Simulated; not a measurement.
## Debugging a calculation of NbP$_{2}$

Someone meant to compute NbP$_{2}$ with PBE, plane waves and PAW and wrote this input.

```yaml
crystal:
  lattice:
    - [4.4440017392, -1.6518649596, 0.0]
    - [4.4440017392, 1.6518649596, 0.0]
    - [-3.6822424675, 0.0, 6.6228937678]
  atoms:
    - { symbol: Nb, position: [4.5258, 0.0, 5.2906] }
    - { symbol: Nb, position: [0.68, 0.0, 1.3323] }
    - { symbol: P, position: [1.9891, 0.0, 5.9707] }
    - { symbol: P, position: [3.2166, 0.0, 0.6522] }
    - { symbol: P, position: [-0.7591, 0.0, 3.4862] }
    - { symbol: P, position: [5.9648, 0.0, 3.1367] }
basis:
  ecutwfc: 420
kpoints:
  mp_grid: { grid: [6, 6, 4] }
hamiltonian:
  xc: pbe
scf:
  occupations: { method: gaussian, width: 0.1 }
  max_iter: 82
output:
  forces: true
  stress: true
  eigenvalues: true
```

Command:

```bash
dft run input.yaml --threads 1 --pin off --max-ram 2560MiB --backend cpu --events-out ev --progress --plain --runs-dir out
```

The program printed (HF is the Harris–Foulkes energy, dr2 the density residual in eV):

```text
Pseudopotential: Nb, paw, valence charge 13, recommended cutoff 420 eV (normal)
Pseudopotential: P, paw, valence charge 5, recommended cutoff 420 eV (normal)
Crystal: 6 atoms, lattice volume = 97.236 Å³
Basis set: ecut = 420 eV, 1899 PW (Γ), exchange–correlation on 64×64×108 points (8 copies of the dense FFT grid, shifted against one another)
Bands: 29, of which v1, the nominal top of the filled ones, is band 23 counted from 1 (22 counted from 0)
Symmetry: 1 space group operations
Space group: P1 (ITA 1), of the structure as read, at distance tolerance 4.6e-5 Å
k-points: 76 of 144 (time reversal used)
Initial density: superposition of atomic densities, corrected by the library's trained network
SCF iter   1: HF=-47038.559414 eV  Δρ=5.87e0  dr2=4.31e4
SCF iter   2: HF=-17791.186037 eV  Δρ=2.70e0  dr2=9.72e3
SCF iter   3: HF=-15538.459726 eV  Δρ=1.96e0  dr2=1.26e4
automatic band count: iteration 3 solves 28 bands in place of 29: the levels show a gap, and the empty bands left out lie too high to hold charge; the band table lists the bands solved (type scf.n_extra_bands for more)
SCF iter   4: HF=-11444.865271 eV  Δρ=9.12e-1  dr2=1.54e3
automatic band count: iteration 4 solves 29 bands in place of 28: the levels no longer show a gap clear of their residuals, so the SCF keeps every band
   ...
SCF iter  14: HF=-11116.552271 eV  Δρ=5.13e-5  dr2=3.55e-6
SCF iter  15: HF=-11116.552271 eV  Δρ=2.21e-5  dr2=1.15e-6
SCF iter  16: F=-11116.552271 eV  HF=-11116.552271 eV  Δρ=6.46e-6  dr2=5.56e-8
SCF 1 converged in 16 iterations: F = -11116.552271 eV  dr2 = 5.56e-8
SCF converged after 16 iterations
Free energy (F): -11116.552271 eV
E sigma→0 (E₀):  -11116.545064 eV
Entropy (-TS):   -0.014414 eV (-2.402 meV/atom)
Fermi energy:    12.781207 eV
--- Forces (eV/Å), atoms counted from 1 ---
  atom   1  Nb -3446.01306990  1649.88512704 -1786.38266980
  atom   2  Nb  3446.00664548 -1649.88262272  1786.38177454
  atom   3  P     45.67614313    -1.55038380   -74.00119288
  atom   4  P    -45.67567359     1.54960414    74.00409268
  atom   5  P     44.48850009    -1.80158998   -69.29169480
  atom   6  P    -44.48156819     1.79964088    69.28980410
--- Stress (GPa, compression-positive) ---
     3180.719231   -1465.777666    1394.171899
    -1465.777660     713.648772    -745.490064
     1394.171878    -745.490059    1104.323606
  P = ⅓ Tr σ = 1666.2305 GPa (16662.305 kbar)
```

Question: Which fault does the input hold?
A. Spin-orbit coupling without non-collinear spin
B. A smearing that washes the moments out
C. Cartesian positions typed as fractional ones
D. Starting moments without spin polarisation
E. A Hubbard U on a species that isn't in the cell

Answer: C. The positions, taken modulo the cell, no longer form the crystal. The cure is fractional positions.

Mended input, as a difference (which also takes the mesh and iteration limit of the reference run):

```diff
 crystal:
   atoms:
-    - { symbol: Nb, position: [4.5258, 0.0, 5.2906] }
-    - { symbol: Nb, position: [0.68, 0.0, 1.3323] }
-    - { symbol: P, position: [1.9891, 0.0, 5.9707] }
-    - { symbol: P, position: [3.2166, 0.0, 0.6522] }
-    - { symbol: P, position: [-0.7591, 0.0, 3.4862] }
-    - { symbol: P, position: [5.9648, 0.0, 3.1367] }
+    - { symbol: Nb, position: [0.84014981, 0.84014981, 0.79883344] }
+    - { symbol: Nb, position: [0.15985019, 0.15985019, 0.20116656] }
+    - { symbol: P, position: [0.59729157, 0.59729157, 0.90151873] }
+    - { symbol: P, position: [0.40270843, 0.40270843, 0.09848127] }
+    - { symbol: P, position: [0.13267672, 0.13267672, 0.52639047] }
+    - { symbol: P, position: [0.86732328, 0.86732328, 0.47360953] }
 kpoints:
-  mp_grid: { grid: [6, 6, 4] }
+  mp_grid: { grid: [12, 12, 6] }
 scf:
-  max_iter: 82
```

With the mended input the run converges and gives a pressure of -0.72 GPa, a largest force of 0.225 eV/Å, no gap. The faulty run's energy lay 169 eV per atom higher.

Time of the mended run: 14 s on 1 thread of AMD EPYC 9R45 (Zen 5), on a shared host, peak memory 0.74 GiB.